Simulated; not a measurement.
The system is NiTe2 (Melonite).

```
CELL_PARAMETERS angstrom
3.86100 0.00000 0.00000
-1.93050 3.34372 0.00000
0.00000 0.00000 5.29700
ATOMIC_POSITIONS crystal
Te 0.66667 0.33333 0.75000
Te 0.33333 0.66667 0.25000
Ni 0.00000 0.00000 0.00000
```

| Property | Result |
| --- | --- |
| Program | unnamed code |
| Task | single point |
| Functional | PBE |
| Potentials or basis | all-electron LAPW, scalar-relativistic |
| Cutoff | 292 eV (chosen from the basis error) |
| Basis error allowed | 0.001 eV/atom |
| k mesh | 8 × 8 × 5 |
| Occupations | fermi-dirac, width 0.05 eV |
| Spin | collinear spin, ferromagnetic start |
| Starting moments | [0.0, 0.0, 1.0] μB |

On this cell: pressure 1.0 GPa; largest force 0.035 eV/Å; net moment 0.00 μB per cell; band gap on the k mesh none (metal or under the smearing width).

The same run follows on a disturbed copy (atoms moved at random, drawn with an rms of 0.05 Å):

```xyz
3
Lattice="3.8610 0.0000 0.0000 -1.9305 3.3437 0.0000 0.0000 0.0000 5.2970" Properties=species:S:1:pos:R:3 pbc="T T T"
Te    1.9515    1.1317    3.9740
Te   -0.0415    2.2363    1.3394
Ni   -0.0653    0.0196   -0.0265
```

Task: What changes?

Result: The energy (extrapolated to zero smearing) moves by +6.9 meV/atom; pressure 1.0 GPa; largest force 0.550 eV/Å; net moment 0.00 μB per cell; band gap on the k mesh none (metal or under the smearing width).

Forces in eV/Å, atoms in the order of the input:
```
Te  -0.330  0.052 -0.080
Te  -0.130  0.037 -0.208
Ni   0.461 -0.089  0.288
```

Stress tensor (GPa, compression positive):
```
 1.32 -0.43  0.61
-0.43  1.27 -0.06
 0.61 -0.06  0.39
```

Caveats: the starting moments weren't kept.

Timing: of two timed runs behind this (PBE single point; inputs of 3 atoms), the shorter took 1.7 min of wall time and the longer 5.8 min, on 4 threads of AMD EPYC (Zen 3). Launch command: `dft run input.yaml --threads 4 --pin off --max-ram 12288MiB --backend cpu --events-out ev --progress --plain --runs-dir out`. The hosts were shared with other jobs. The program was a development build.
